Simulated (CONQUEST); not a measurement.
# HfO2 (Fm-3m) in CONQUEST: reference runs

Aim: a first look at HfO2 with PBEsol, on the cell as given and on a disturbed one.

Everything below comes from runs of CONQUEST 1.3. Logs are shortened: lines on timing, memory, paths and dates and some standing lists are left out, and cuts for length are marked.

## 1. The structure

The structure is cubic, space group Fm-3m (No. 225). The conventional cell has a = 5.115 Å, b = 5.115 Å, c = 5.115 Å, α = 90.00°, β = 90.00°, γ = 90.00°. Around Hf (site symmetry m-3m) lie 8 O at 2.21 Å. O (site symmetry -43m) has 4 Hf at 2.21 Å as nearest neighbours.

Measurements of this composition are mostly on another form, of space group No. 14.

## 2. Single point, PBEsol

Input file Conquest_input:

```
IO.Title HfO2
IO.Coordinates coords.dat
IO.FractionalAtomicCoords T
IO.Iprint 2
IO.Iprint_init 1
General.NumberOfSpecies 2
General.PseudopotentialType hamann
AtomMove.TypeOfRun static
AtomMove.FullStress T
Grid.GridCutoff 150
DM.SolutionMethod diagon
Diag.MPMesh T
Diag.GammaCentred T
Diag.MPMeshX 7
Diag.MPMeshY 7
Diag.MPMeshZ 5
Diag.kT 0.00183747
minE.SCTolerance 1e-6
SC.MaxIters 100
IO.AtomChargeOutput T
IO.DumpChargeDensity T
IO.DumpESPot T
%block ChemicalSpeciesLabel
1 178.490 Hf
2 16.000 O
%endblock
```

Input file coords.dat:

```
    6.8348581751     0.0000000000     0.0000000000
    0.0000000000     6.8348581751     0.0000000000
    0.0000000000     0.0000000000     9.6659491275
6
  0.0000000000   0.0000000000   0.0000000000 1 T T T
  0.5000000000   0.5000000000   0.5000000000 1 T T T
  0.0000000000   0.5000000000   0.2500000000 2 T T T
  0.5000000000   0.0000000000   0.7500000000 2 T T T
  0.0000000000   0.5000000000   0.7500000000 2 T T T
  0.5000000000   0.0000000000   0.2500000000 2 T T T
```

Potentials or basis: PseudoDojo NC PBEsol, DZP, grid cutoff 150 Ha.

Started as:

```sh
$ OMP_NUM_THREADS=1 Conquest
```

What it wrote:

```text
Simulation cell dimensions:     6.8349 a0 x     6.8349 a0 x     9.6659 a0

      Atomic coordinates (a0)
         Atom         X         Y         Z  Species
            1    0.0000    0.0000    0.0000        1
            2    3.4174    3.4174    4.8330        1
            3    0.0000    3.4174    2.4165        2
            4    3.4174    0.0000    7.2495        2
            5    0.0000    3.4174    7.2495        2
            6    3.4174    0.0000    2.4165        2

         Monkhorst-Pack mesh:   7 x   7 x   5 gamma-centred
        This calculation includes non-local pseudopotentials,
         with a maximum core radius of      8.18838327

    Job title: HfO2
    Job to be run: static calculation

[... 5 lines left out ...]
      Using Fermi-Dirac smearing

    Integration grid size:     40 x   40 x   60

    Integration grid spacing:  0.171 a0 x 0.171 a0 x 0.161 a0

    Number of species:  2
    --------------------------------------------------------
    |   #  mass (au)  Charge (e)  SF Rad (a0)  NSF  Label  |
    --------------------------------------------------------
    |   1    178.490      12.000        8.373   19  Hf     |
    |   2     16.000       6.000        5.126   13  O      |
    --------------------------------------------------------
          SCF tolerance:                 0.00000100
          SCF iterations:               100

    LibXC version:  6. 2. 2
    Using the GGA functional Perdew, Burke & Ernzerhof SOL
    Using the GGA functional Perdew, Burke & Ernzerhof SOL

           radial cut-off to be used is taken to be max PAO cut-off radius for this species:    8.188383

           greatest ang. mom. for making density from PAOs:  2

           radial cut-off to be used is taken to be max PAO cut-off radius for this species:    4.856058

           greatest ang. mom. for making density from PAOs:  2
    Minimum blocs/proc is     1500. Maximum blocs/proc is     1500
    set_atom_dens: In set_atomic_density, electrons :      48.000000000000
 matrix_size & matrix_size_padH =           90          90

    Screened ion int: energy:    -127.128405719803 Ha

    new_SC_potl: Starting.  Tolerance:  0.10000E-05

    PulayMixSC: Starting Pulay mixing, A_up =  0.500 A_dn =  0.500
    PulayMixSC: Spin non-polarised calculation.
          Harris-Foulkes Energy            :      -179.336511275755072 Ha
          (TS=0 as O(N) or entropic contribution is negligible)
          DFT Total Energy                 :      -178.633793524236182 Ha
          Total number of electrons        :        47.999999999999289
    PulayMixSC: Pulay iteration     1 residual:              0.81264E-02
          Harris-Foulkes Energy            :      -179.145647810756429 Ha
          (TS=0 as O(N) or entropic contribution is negligible)
          DFT Total Energy                 :      -178.931478823816462 Ha
          Total number of electrons        :        48.000008912169100
    PulayMixSC: Pulay iteration     2 residual:              0.57876E-02
          Harris-Foulkes Energy            :      -179.083276144942687 Ha
          (TS=0 as O(N) or entropic contribution is negligible)
          DFT Total Energy                 :      -179.081655055716965 Ha
          Total number of electrons        :        48.000011607992391
    PulayMixSC: Pulay iteration     3 residual:              0.11055E-02
          Harris-Foulkes Energy            :      -179.083503120009141 Ha
          (TS=0 as O(N) or entropic contribution is negligible)
          DFT Total Energy                 :      -179.078848041702088 Ha
          Total number of electrons        :        48.000019591609387
    PulayMixSC: Pulay iteration     4 residual:              0.60093E-03
          Harris-Foulkes Energy            :      -179.082074455721511 Ha
          (TS=0 as O(N) or entropic contribution is negligible)
          DFT Total Energy                 :      -179.081718565928384 Ha
          Total number of electrons        :        48.000018771682981
    PulayMixSC: Pulay iteration     5 residual:              0.15735E-03
          Harris-Foulkes Energy            :      -179.081942257009501 Ha
          (TS=0 as O(N) or entropic contribution is negligible)
          DFT Total Energy                 :      -179.081939169264047 Ha
          Total number of electrons        :        48.000018696045366
    PulayMixSC: Pulay iteration     6 residual:              0.15543E-04
          Harris-Foulkes Energy            :      -179.081941213297767 Ha
          (TS=0 as O(N) or entropic contribution is negligible)
          DFT Total Energy                 :      -179.081940988191263 Ha
          Total number of electrons        :        48.000018779342000
    PulayMixSC: Pulay iteration     7 residual:              0.42729E-05
          Harris-Foulkes Energy            :      -179.081941136053928 Ha
          (TS=0 as O(N) or entropic contribution is negligible)
          DFT Total Energy                 :      -179.081941135990064 Ha
          Total number of electrons        :        48.000018768832412
    PulayMixSC: Pulay iteration     8 residual:              0.10390E-06
    PulayMixSC: Reached SCF tolerance of  0.10390E-06 after      8 iterations
      | Number of electrons      =        48.000019
      |* band energy as 2Tr[K.H] =       -42.938061132422305 Ha
      |  screened ion-ion energy =      -127.128405719802771 Ha
      |  Ha correction           =        -1.066958567914716 Ha
      |  XC correction           =        -7.948510278282538 Ha
      |* Harris-Foulkes energy   =      -179.081941136053928 Ha
      |* DFT total energy        =      -179.081941135990064 Ha
      |  estimated accuracy      =        -0.000000000063864 Ha

    force: Forces on atoms (Ha/a0)
    force:  Atom   X              Y              Z
    force:     1   0.0000000000  -0.0000000000   0.0000000000
    force:     2   0.0000000000   0.0000000000  -0.0000000000
    force:     3   0.0000000000   0.0000000000   0.0000000000
    force:     4   0.0000000000  -0.0000000000  -0.0000000000
    force:     5  -0.0000000000   0.0000000000  -0.0000000000
    force:     6   0.0000000000   0.0000000000   0.0000000000

    force: Maximum force :        0.00000000(Ha/a0) on atom         1 in z direction
    force: Force Residual:        0.00000000 Ha/a0
    force: Total stress:          9.18493836     0.00000000     0.00000000 GPa
                             0.00000000     9.18493836     0.00000000
                             0.00000000     0.00000000     9.09354624
    force: Average pressure:     -9.15447432 GPa

    force: Finished force
    get_E_and_F: Change in energy during last step of electronic optimisation:  0.77244E-07

    BIBLIOGRAPHY: Please consider citing the following references in the conquest.bib file

    CONQUEST:         Bowler2002pt, Miyazaki2004, Nakata2020
    Basis:            Bowler2019
    DM:               Bowler:2006xr
    Pseudopotentials: Hamann2013, Bowler2019
    XC references from LibXC:
```

Run time: 96 s. Hardware: 1 thread of Intel Xeon 6975P-C (Granite Rapids), shared host; peak memory 1.1 GiB.

Results:

```yaml
Free_energy: -4873.0679 eV
Pressure: -9.2 GPa
Band_gap_on_the_k_mesh: 3.43 eV
Mulliken_charges: Hf +1.86; O -0.93 e
```

Caveat: Mulliken charges move with the basis; the box holds several primitive cells, so bands are folded and the points are those of the box's own zone; spin-orbit coupling is left out, which moves the levels of the heavy elements; an odd mesh through Γ misses points on the zone boundary, where band edges often lie; the basis of atomic orbitals isn't converged, which shifts pressures, moduli and gaps; the run breaks the cell's symmetry a little.

## 3. Single point, PBEsol (atoms moved at random, drawn with an rms of 0.05 Å)

Edit Conquest_input of step 2 so:

```diff
@@ -20,4 +20,2 @@
 IO.AtomChargeOutput T
-IO.DumpChargeDensity T
-IO.DumpESPot T
 %block ChemicalSpeciesLabel
```

Input file coords.dat:

```
    6.8348581751     0.0000000000     0.0000000000
    0.0000000000     6.8348581751     0.0000000000
    0.0000000000     0.0000000000     9.6659491275
6
  0.4896580000   0.5041250000   0.5049010000 1 T T T
  0.9896580000   0.0041250000   0.0049010000 1 T T T
  0.0048290000   0.4988500000   0.2475870000 2 T T T
  0.5048290000   0.9988500000   0.7475870000 2 T T T
  0.4956320000   0.0055020000   0.2455890000 2 T T T
  0.9956320000   0.5055020000   0.7455890000 2 T T T
```

Potentials or basis: PseudoDojo NC PBEsol, DZP, grid cutoff 150 Ha.

Started as:

```sh
$ OMP_NUM_THREADS=1 Conquest
```

What it wrote:

```text
Simulation cell dimensions:     6.8349 a0 x     6.8349 a0 x     9.6659 a0

      Atomic coordinates (a0)
         Atom         X         Y         Z  Species
            1    3.3467    3.4456    4.8803        1
            2    6.7642    0.0282    0.0474        1
            3    0.0330    3.4096    2.3932        2
            4    3.4504    6.8270    7.2261        2
            5    3.3876    0.0376    2.3739        2
            6    6.8050    3.4550    7.2068        2

         Monkhorst-Pack mesh:   7 x   7 x   5 gamma-centred
        This calculation includes non-local pseudopotentials,
         with a maximum core radius of      8.18838327

    Job title: HfO2
    Job to be run: static calculation

[... 5 lines left out ...]
      Using Fermi-Dirac smearing

    Integration grid size:     40 x   40 x   60

    Integration grid spacing:  0.171 a0 x 0.171 a0 x 0.161 a0

    Number of species:  2
    --------------------------------------------------------
    |   #  mass (au)  Charge (e)  SF Rad (a0)  NSF  Label  |
    --------------------------------------------------------
    |   1    178.490      12.000        8.373   19  Hf     |
    |   2     16.000       6.000        5.126   13  O      |
    --------------------------------------------------------
          SCF tolerance:                 0.00000100
          SCF iterations:               100

[... 37 lines left out ...]
          (TS=0 as O(N) or entropic contribution is negligible)
[... 13 lines left out ...]
          Harris-Foulkes Energy            :      -179.080919504113439 Ha
          (TS=0 as O(N) or entropic contribution is negligible)
          DFT Total Energy                 :      -179.080919440495165 Ha
          Total number of electrons        :        48.000015356520457
    PulayMixSC: Pulay iteration     7 residual:              0.30262E-05
          Harris-Foulkes Energy            :      -179.080919488968647 Ha
          (TS=0 as O(N) or entropic contribution is negligible)
          DFT Total Energy                 :      -179.080919482398969 Ha
          Total number of electrons        :        48.000015367652104
    PulayMixSC: Pulay iteration     8 residual:              0.13241E-05
          Harris-Foulkes Energy            :      -179.080919486739475 Ha
          (TS=0 as O(N) or entropic contribution is negligible)
          DFT Total Energy                 :      -179.080919486688572 Ha
          Total number of electrons        :        48.000015387224472
    PulayMixSC: Pulay iteration     9 residual:              0.14284E-06
    PulayMixSC: Reached SCF tolerance of  0.14284E-06 after      9 iterations
      | Number of electrons      =        48.000015
      |* band energy as 2Tr[K.H] =       -42.940537874588316 Ha
      |  screened ion-ion energy =      -127.118230627640642 Ha
      |  Ha correction           =        -1.074412531239874 Ha
      |  XC correction           =        -7.947740042664494 Ha
      |* Harris-Foulkes energy   =      -179.080919486739475 Ha
      |* DFT total energy        =      -179.080919486688572 Ha
      |  estimated accuracy      =        -0.000000000050903 Ha

    force: Forces on atoms (Ha/a0)
    force:  Atom   X              Y              Z
    force:     1   0.0025995762  -0.0009317697  -0.0030759995
    force:     2   0.0025995762  -0.0009317697  -0.0030759995
    force:     3  -0.0062949328   0.0045388640  -0.0001340500
    force:     4  -0.0062949328   0.0045388640  -0.0001340500
    force:     5   0.0034283241  -0.0033563342   0.0039420925
    force:     6   0.0034283241  -0.0033563342   0.0039420925

    force: Maximum force :        0.00629493(Ha/a0) on atom         3 in x direction
    force: Force Residual:        0.00621535 Ha/a0
    force: Total stress:          7.79193276     0.07363361    -0.70065542 GPa
                             0.07363361     8.83801730    -0.66811842
                            -0.70065542    -0.66811842     8.37788527
    force: Average pressure:     -8.33594511 GPa

    force: Finished force
    get_E_and_F: Change in energy during last step of electronic optimisation:  0.22292E-08

    BIBLIOGRAPHY: Please consider citing the following references in the conquest.bib file

    CONQUEST:         Bowler2002pt, Miyazaki2004, Nakata2020
    Basis:            Bowler2019
    DM:               Bowler:2006xr
    Pseudopotentials: Hamann2013, Bowler2019
    XC references from LibXC:
```

Run time: 1.9 min. Hardware: 1 thread of Intel Xeon 6975P-C (Granite Rapids), shared host; peak memory 1.1 GiB.

Results:

```
Pressure               : -8.3 GPa
Band gap on the k mesh : 3.46 eV
Mulliken charges       : Hf +1.86; O -0.93 e
```

Caveat: Mulliken charges move with the basis; the box holds several primitive cells, so bands are folded and the points are those of the box's own zone; the real-space grid is too coarse here: the forces don't sum to zero and aren't listed, and the energy moves when atoms move against the grid; spin-orbit coupling is left out, which moves the levels of the heavy elements; an odd mesh through Γ misses points on the zone boundary, where band edges often lie; the basis of atomic orbitals isn't converged, which shifts pressures, moduli and gaps.
